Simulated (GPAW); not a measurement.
# SiC (Moissanite 3C) (F-43m) in GPAW: notebook

One crystal, SiC (Moissanite 3C), is run at these levels: PBEint, WC, PBE; tasks: phonons, Wannier functions.

All numbers are computed with GPAW 26.7.0; they aren't measurements. Logs are shortened: lines on timing, memory, paths and dates and some standing lists are left out, and cuts for length are marked. The log counts tension as positive stress, the text compression.

**The experiment to reproduce.**

From “Insight into the structural, elastic and electronic properties of a new orthorhombic 6O-SiC polytype”, 2020, pmc:7200658, for a bulk crystal of SiC: band gap 2.4 eV (indirect).

How close the calculation comes is told below.

## 1. The crystal as given

The structure is cubic, space group F-43m (No. 216). Conventional cell: a = 4.358 Å, b = 4.358 Å, c = 4.358 Å, α = 90.00°, β = 90.00°, γ = 90.00°. Around Si (site symmetry -43m) lie 4 C at 1.89 Å. C (site symmetry -43m) has 4 Si at 1.89 Å as nearest neighbours.

## 2. Phonons, PBEint

run.py

```python
import json
import numpy as np
from ase import Atoms
from ase.constraints import FixSymmetry
from ase.filters import FrechetCellFilter
from ase.io import write
from ase.optimize import BFGS
from phonopy import Phonopy
from phonopy.structure.atoms import PhonopyAtoms
from gpaw import GPAW, PW, setup_paths

setup_paths.insert(0, '.')

atoms = Atoms(['Si', 'C'],
              cell=[[0.0, 2.179, 2.179],
                    [2.179, 0.0, 2.179],
                    [2.179, 2.179, 0.0]],
              scaled_positions=[[0.0, 0.0, 0.0],
                                [0.75, 0.75, 0.75]],
              pbc=True)

calc = GPAW(mode=PW(800),
            xc='GGA_X_PBEINT+GGA_C_PBEINT',
            kpts={'size': (10, 10, 10), 'gamma': True},
            occupations={'name': 'fermi-dirac', 'width': 0.05},
            nbands=11,
            convergence={'density': 1e-06, 'eigenstates': 1e-09},
            maxiter=150,
            txt='gpaw.txt')
atoms.calc = calc
atoms.set_constraint(FixSymmetry(atoms))
BFGS(FrechetCellFilter(atoms), trajectory='relax.traj', logfile='-').run(fmax=0.005, steps=40)
atoms.set_constraint()
energy = atoms.get_potential_energy()
forces = atoms.get_forces()
stress = atoms.get_stress()
calc.write('gs.gpw')
write('result.traj', atoms)
print('Cell:', atoms.cell.cellpar().round(4))
print(atoms.get_scaled_positions().round(5))

def force_constants(scale):
    unit = PhonopyAtoms(symbols=atoms.get_chemical_symbols(), cell=atoms.cell[:] * scale**(1 / 3),
                        scaled_positions=atoms.get_scaled_positions())
    ph = Phonopy(unit, supercell_matrix=np.diag([1, 1, 1]), primitive_matrix=np.eye(3), symprec=1e-4)
    ph.generate_displacements(distance=0.01)
    forces = []
    for i, sc in enumerate(ph.supercells_with_displacements):
        a = Atoms(sc.symbols, cell=sc.cell, scaled_positions=sc.scaled_positions, pbc=True)
        c = GPAW(mode=PW(680),
                 xc='GGA_X_PBEINT+GGA_C_PBEINT',
                 kpts={'size': (10, 10, 10), 'gamma': True},
                 occupations={'name': 'fermi-dirac', 'width': 0.05},
                 nbands=11,
                 convergence={'density': 1e-06, 'eigenstates': 1e-09},
                 maxiter=150,
                 txt=f'disp-{scale:.3f}-{i:02d}.txt')
        a.calc = c
        f = a.get_forces()
        forces.append(f - f.mean(axis=0))
        print(f'displacement {i}: drift', f.mean(axis=0).round(5), flush=True)
    ph.forces = forces
    ph.produce_force_constants()
    ph.symmetrize_force_constants()
    return ph

qpoints = [[0.0, 0.0, 0.0]]
results = {}
for scale in [1.0]:
    ph = force_constants(scale)
    ph.run_qpoints(qpoints)
    nu = ph.qpoints.frequencies * 33.35641  # THz to cm^-1
    results[f'{scale:.3f}'] = nu.tolist()
    for qp, f in zip(qpoints, nu):
        print(scale, np.round(qp, 4), f.round(2))
json.dump(results, open('phonons.json', 'w'))
```

Potentials or basis: PAW data sets generated in the run's folder for this functional, pw.

The run is started by

```
$ gpaw-setup -f GGA_X_PBEINT+GGA_C_PBEINT C Si
$ OMP_NUM_THREADS=1 python run.py
```

gpaw.txt:

```text
__  _  _
 | _ |_)|_||  |
 |__||  | ||/\| - 26.7.0

Input parameters:
  mode=PW(ecut=800.0),
  convergence={'density': 1e-06, 'eigenstates': 1e-09},
  kpts=MonkhorstPack(size=(10, 10, 10), gamma=True),
  maxiter=150,
  nbands=11,
  occupations=Occupations(name='fermi-dirac', width=0.05),
  xc=XC(name='GGA_X_PBEINT+GGA_C_PBEINT')

Diagonalizing LCAO Hamiltonian
Converting LCAO to pw mode

                 C

       Si

Atoms  # Å, Bohr magnetons
|   | symbol |        x |        y |        z |    initial magnetic moments |
|---|--------|----------|----------|----------|-----------------------------|
| 0 |     Si | 0.000000 | 0.000000 | 0.000000 | ( 0.0000,  0.0000,  0.0000) |
| 1 |      C | 3.268500 | 3.268500 | 3.268500 | ( 0.0000,  0.0000,  0.0000) |

Unit cell  # Å
| periodic |        x |        y |        z |  lengths |    angles |
|----------|----------|----------|----------|----------|-----------|
|      yes | 0.000000 | 2.179000 | 2.179000 | 3.081571 | 60.000000 |
|      yes | 2.179000 | 0.000000 | 2.179000 | 3.081571 | 60.000000 |
|      yes | 2.179000 | 2.179000 | 0.000000 | 3.081571 | 60.000000 |

Number of symmetries: 24
Symmetry operations  # r_c * U_cc + t_c -> r_c
|    | kind |            matrix            |
|----|------|------------------------------|
|  0 |  E   |  1, 0, 0,  0, 1, 0,  0, 0, 1 |
|  1 |  σ   |  1, 0, 0,  0, 0, 1,  0, 1, 0 |
|  2 |  σ   |  1, 0,-1,  0, 1,-1,  0, 0,-1 |
|  3 |  C3  |  1, 0,-1,  0, 0,-1,  0, 1,-1 |
|  4 |  C3  |  1,-1, 0,  0,-1, 1,  0,-1, 0 |
|  5 |  σ   |  1,-1, 0,  0,-1, 0,  0,-1, 1 |
|  6 |  σ   |  0, 1, 0,  1, 0, 0,  0, 0, 1 |
|  7 |  C3  |  0, 1, 0,  0, 0, 1,  1, 0, 0 |
|  8 |  C2  |  0, 1,-1,  1, 0,-1,  0, 0,-1 |
|  9 |  S4  |  0, 1,-1,  0, 0,-1,  1, 0,-1 |
| 10 |  C3  |  0, 0, 1,  1, 0, 0,  0, 1, 0 |
| 11 |  σ   |  0, 0, 1,  0, 1, 0,  1, 0, 0 |
| 12 |  S4  |  0, 0,-1,  1, 0,-1,  0, 1,-1 |
| 13 |  C3  |  0, 0,-1,  0, 1,-1,  1, 0,-1 |
| 14 |  S4  |  0,-1, 1,  1,-1, 0,  0,-1, 0 |
| 15 |  C2  |  0,-1, 1,  0,-1, 0,  1,-1, 0 |
| 16 |  C3  |  0,-1, 0,  1,-1, 0,  0,-1, 1 |
| 17 |  S4  |  0,-1, 0,  0,-1, 1,  1,-1, 0 |
| 18 |  S4  | -1, 1, 0, -1, 0, 1, -1, 0, 0 |
| 19 |  C3  | -1, 1, 0, -1, 0, 0, -1, 0, 1 |
| 20 |  C3  | -1, 0, 1, -1, 1, 0, -1, 0, 0 |
| 21 |  S4  | -1, 0, 1, -1, 0, 0, -1, 1, 0 |
| 22 |  σ   | -1, 0, 0, -1, 1, 0, -1, 0, 1 |
| 23 |  C2  | -1, 0, 0, -1, 0, 1, -1, 1, 0 |
[... 163 lines left out ...]
Fermi level: 8.879
Eigenvalues  # (at kpt = [0.000, 0.000, 0.000])
| band index |      eig [eV] | occ [0-2] |
|------------|---------------|-----------|
|          0 |        -7.207 |     2.000 |
|          1 |         8.255 |     2.000 |
|          2 |         8.255 |     2.000 |
|          3 |         8.255 |     2.000 |
|          4 |        14.452 |     0.000 |
|          5 |        15.505 |     0.000 |
|          6 |        15.505 |     0.000 |
|          7 |        15.505 |     0.000 |
|          8 |        22.700 |     0.000 |
|          9 |        22.700 |     0.000 |
|         10 |        24.587 |     0.000 |

Gap: 1.208 eV
Transition (v -> c):
  (s=0, k=0, n=3, [0.00, 0.00, 0.00]) -> (s=0, k=41, n=4, [0.50, 0.50, 0.00])
Direct/indirect transitions are different
Direct gap: 4.430 eV
Transition at: (s=0, k=41, n=3, [0.50, 0.50, 0.00])

Stress tensor  # eV/Ang^3
|         x |         y |         z |
|-----------|-----------|-----------|
| -0.016109 | -0.000000 | -0.000000 |
| -0.000000 | -0.016109 |  0.000000 |
| -0.000000 |  0.000000 | -0.016109 |

Forces  # eV/Ang
|       x |        y |        z |
|---------|----------|----------|
| 0.00000 | -0.00000 | -0.00000 |  # Si   0
| 0.00000 |  0.00000 | -0.00000 |  # C    1

Interpolating wave functions to new cell

                 C

       Si

Atoms  # Å, Bohr magnetons
|   | symbol |         x |         y |         z |    initial magnetic moments |
|---|--------|-----------|-----------|-----------|-----------------------------|
| 0 |     Si | -0.000000 | -0.000000 | -0.000000 | ( 0.0000,  0.0000,  0.0000) |
| 1 |      C |  3.272393 |  3.272393 |  3.272393 | ( 0.0000,  0.0000,  0.0000) |

Unit cell  # Å
| periodic |         x |         y |         z |  lengths |    angles |
|----------|-----------|-----------|-----------|----------|-----------|
|      yes | -0.000000 |  2.181595 |  2.181595 | 3.085242 | 60.000000 |
|      yes |  2.181595 | -0.000000 |  2.181595 | 3.085242 | 60.000000 |
|      yes |  2.181595 |  2.181595 | -0.000000 | 3.085242 | 60.000000 |

Number of symmetries: 24
Symmetry operations  # r_c * U_cc + t_c -> r_c
|    | kind |            matrix            |
|----|------|------------------------------|
|  0 |  E   |  1, 0, 0,  0, 1, 0,  0, 0, 1 |
|  1 |  σ   |  1, 0, 0,  0, 0, 1,  0, 1, 0 |
|  2 |  σ   |  1, 0,-1,  0, 1,-1,  0, 0,-1 |
|  3 |  C3  |  1, 0,-1,  0, 0,-1,  0, 1,-1 |
|  4 |  C3  |  1,-1, 0,  0,-1, 1,  0,-1, 0 |
|  5 |  σ   |  1,-1, 0,  0,-1, 0,  0,-1, 1 |
|  6 |  σ   |  0, 1, 0,  1, 0, 0,  0, 0, 1 |
|  7 |  C3  |  0, 1, 0,  0, 0, 1,  1, 0, 0 |
|  8 |  C2  |  0, 1,-1,  1, 0,-1,  0, 0,-1 |
|  9 |  S4  |  0, 1,-1,  0, 0,-1,  1, 0,-1 |
| 10 |  C3  |  0, 0, 1,  1, 0, 0,  0, 1, 0 |
| 11 |  σ   |  0, 0, 1,  0, 1, 0,  1, 0, 0 |
| 12 |  S4  |  0, 0,-1,  1, 0,-1,  0, 1,-1 |
| 13 |  C3  |  0, 0,-1,  0, 1,-1,  1, 0,-1 |
| 14 |  S4  |  0,-1, 1,  1,-1, 0,  0,-1, 0 |
| 15 |  C2  |  0,-1, 1,  0,-1, 0,  1,-1, 0 |
| 16 |  C3  |  0,-1, 0,  1,-1, 0,  0,-1, 1 |
| 17 |  S4  |  0,-1, 0,  0,-1, 1,  1,-1, 0 |
| 18 |  S4  | -1, 1, 0, -1, 0, 1, -1, 0, 0 |
| 19 |  C3  | -1, 1, 0, -1, 0, 0, -1, 0, 1 |
| 20 |  C3  | -1, 0, 1, -1, 1, 0, -1, 0, 0 |
| 21 |  S4  | -1, 0, 1, -1, 0, 0, -1, 1, 0 |
| 22 |  σ   | -1, 0, 0, -1, 1, 0, -1, 0, 1 |
| 23 |  C2  | -1, 0, 0, -1, 0, 1, -1, 1, 0 |
[... 160 lines left out ...]
Fermi level: 8.840
Eigenvalues  # (at kpt = [0.000, 0.000, 0.000])
| band index |      eig [eV] | occ [0-2] |
|------------|---------------|-----------|
|          0 |        -7.219 |     2.000 |
|          1 |         8.214 |     2.000 |
|          2 |         8.214 |     2.000 |
|          3 |         8.214 |     2.000 |
|          4 |        14.370 |     0.000 |
|          5 |        15.440 |     0.000 |
|          6 |        15.440 |     0.000 |
|          7 |        15.440 |     0.000 |
|          8 |        22.638 |     0.000 |
|          9 |        22.638 |     0.000 |
|         10 |        24.492 |     0.000 |

Gap: 1.212 eV
Transition (v -> c):
  (s=0, k=0, n=3, [0.00, 0.00, 0.00]) -> (s=0, k=41, n=4, [0.50, 0.50, 0.00])
Direct/indirect transitions are different
Direct gap: 4.427 eV
Transition at: (s=0, k=41, n=3, [0.50, 0.50, 0.00])

Stress tensor  # eV/Ang^3
|         x |         y |         z |
|-----------|-----------|-----------|
| -0.011041 |  0.000000 |  0.000000 |
|  0.000000 | -0.011041 |  0.000000 |
|  0.000000 |  0.000000 | -0.011041 |

Forces  # eV/Ang
|        x |       y |        z |
|----------|---------|----------|
| -0.00000 | 0.00000 | -0.00000 |  # Si   0
| -0.00000 | 0.00000 | -0.00000 |  # C    1

Interpolating wave functions to new cell

                 C

       Si

Atoms  # Å, Bohr magnetons
|   | symbol |         x |         y |         z |    initial magnetic moments |
|---|--------|-----------|-----------|-----------|-----------------------------|
| 0 |     Si | -0.000000 | -0.000000 | -0.000000 | ( 0.0000,  0.0000,  0.0000) |
| 1 |      C |  3.280990 |  3.280990 |  3.280990 | ( 0.0000,  0.0000,  0.0000) |

Unit cell  # Å
| periodic |         x |         y |        z |  lengths |    angles |
|----------|-----------|-----------|----------|----------|-----------|
|      yes | -0.000000 |  2.187327 | 2.187327 | 3.093347 | 60.000000 |
|      yes |  2.187327 | -0.000000 | 2.187327 | 3.093347 | 60.000000 |
|      yes |  2.187327 |  2.187327 | 0.000000 | 3.093347 | 60.000000 |

Number of symmetries: 24
Symmetry operations  # r_c * U_cc + t_c -> r_c
|    | kind |            matrix            |
|----|------|------------------------------|
|  0 |  E   |  1, 0, 0,  0, 1, 0,  0, 0, 1 |
|  1 |  σ   |  1, 0, 0,  0, 0, 1,  0, 1, 0 |
|  2 |  σ   |  1, 0,-1,  0, 1,-1,  0, 0,-1 |
|  3 |  C3  |  1, 0,-1,  0, 0,-1,  0, 1,-1 |
|  4 |  C3  |  1,-1, 0,  0,-1, 1,  0,-1, 0 |
|  5 |  σ   |  1,-1, 0,  0,-1, 0,  0,-1, 1 |
|  6 |  σ   |  0, 1, 0,  1, 0, 0,  0, 0, 1 |
|  7 |  C3  |  0, 1, 0,  0, 0, 1,  1, 0, 0 |
|  8 |  C2  |  0, 1,-1,  1, 0,-1,  0, 0,-1 |
|  9 |  S4  |  0, 1,-1,  0, 0,-1,  1, 0,-1 |
| 10 |  C3  |  0, 0, 1,  1, 0, 0,  0, 1, 0 |
| 11 |  σ   |  0, 0, 1,  0, 1, 0,  1, 0, 0 |
| 12 |  S4  |  0, 0,-1,  1, 0,-1,  0, 1,-1 |
| 13 |  C3  |  0, 0,-1,  0, 1,-1,  1, 0,-1 |
| 14 |  S4  |  0,-1, 1,  1,-1, 0,  0,-1, 0 |
| 15 |  C2  |  0,-1, 1,  0,-1, 0,  1,-1, 0 |
| 16 |  C3  |  0,-1, 0,  1,-1, 0,  0,-1, 1 |
| 17 |  S4  |  0,-1, 0,  0,-1, 1,  1,-1, 0 |
| 18 |  S4  | -1, 1, 0, -1, 0, 1, -1, 0, 0 |
| 19 |  C3  | -1, 1, 0, -1, 0, 0, -1, 0, 1 |
| 20 |  C3  | -1, 0, 1, -1, 1, 0, -1, 0, 0 |
| 21 |  S4  | -1, 0, 1, -1, 0, 0, -1, 1, 0 |
| 22 |  σ   | -1, 0, 0, -1, 1, 0, -1, 0, 1 |
| 23 |  C2  | -1, 0, 0, -1, 0, 1, -1, 1, 0 |
[... 161 lines left out ...]
Fermi level: 8.754
Eigenvalues  # (at kpt = [0.000, 0.000, 0.000])
| band index |      eig [eV] | occ [0-2] |
|------------|---------------|-----------|
|          0 |        -7.246 |     2.000 |
|          1 |         8.125 |     2.000 |
|          2 |         8.125 |     2.000 |
|          3 |         8.125 |     2.000 |
|          4 |        14.189 |     0.000 |
|          5 |        15.297 |     0.000 |
|          6 |        15.297 |     0.000 |
|          7 |        15.297 |     0.000 |
|          8 |        22.503 |     0.000 |
|          9 |        22.503 |     0.000 |
|         10 |        24.282 |     0.000 |

Gap: 1.219 eV
Transition (v -> c):
  (s=0, k=0, n=3, [0.00, 0.00, 0.00]) -> (s=0, k=41, n=4, [0.50, 0.50, 0.00])
Direct/indirect transitions are different
Direct gap: 4.419 eV
Transition at: (s=0, k=41, n=3, [0.50, 0.50, 0.00])

Stress tensor  # eV/Ang^3
|         x |         y |         z |
|-----------|-----------|-----------|
| -0.000120 |  0.000000 |  0.000000 |
|  0.000000 | -0.000120 | -0.000000 |
|  0.000000 | -0.000000 | -0.000120 |

Forces  # eV/Ang
|       x |        y |       z |
|---------|----------|---------|
| 0.00000 | -0.00000 | 0.00000 |  # Si   0
| 0.00000 |  0.00000 | 0.00000 |  # C    1

# Writing to gs.gpw (mode='')
```

Run time: 1.7 min. Hardware: 1 thread of Intel Xeon at 2.60GHz (Ice Lake), shared host; peak memory 0.35 GiB.

What came out:

| Item | Value |
| --- | --- |
| Free energy | -15.4950 eV |
| Relaxed volume | 10.47 Å³/atom |
| Relaxed cell | a = 3.093 Å, b = 3.093 Å, c = 3.093 Å, α = 60.00°, β = 60.00°, γ = 60.00° |
| Space group after relaxing (to 0.05 Å) | F-43m (No. 216) |
| Pressure after relaxing | 0.0 GPa |
| Band gap on the k mesh | 1.22 eV, indirect (least direct gap 4.42 eV) |
| Highest phonon frequency at Γ, LO-TO splitting left out | 784 cm⁻¹ |

Final structure:
```xyz
2
Lattice="0.0000 2.1873 2.1873 2.1873 0.0000 2.1873 2.1873 2.1873 0.0000" Properties=species:S:1:pos:R:3 pbc="T T T"
Si    0.0000    0.0000    0.0000
C     3.2810    3.2810    3.2810
```

Phonon frequencies in cm⁻¹ (negative: imaginary):
```
              q point        frequencies
(0.000, 0.000, 0.000)  0 0 0 784 784 784
```

Caveat: the cutoff is short for stress and forces, so pressures can be off by a GPa or more; the LO-TO splitting is left out.

[end of part 1 of 2]
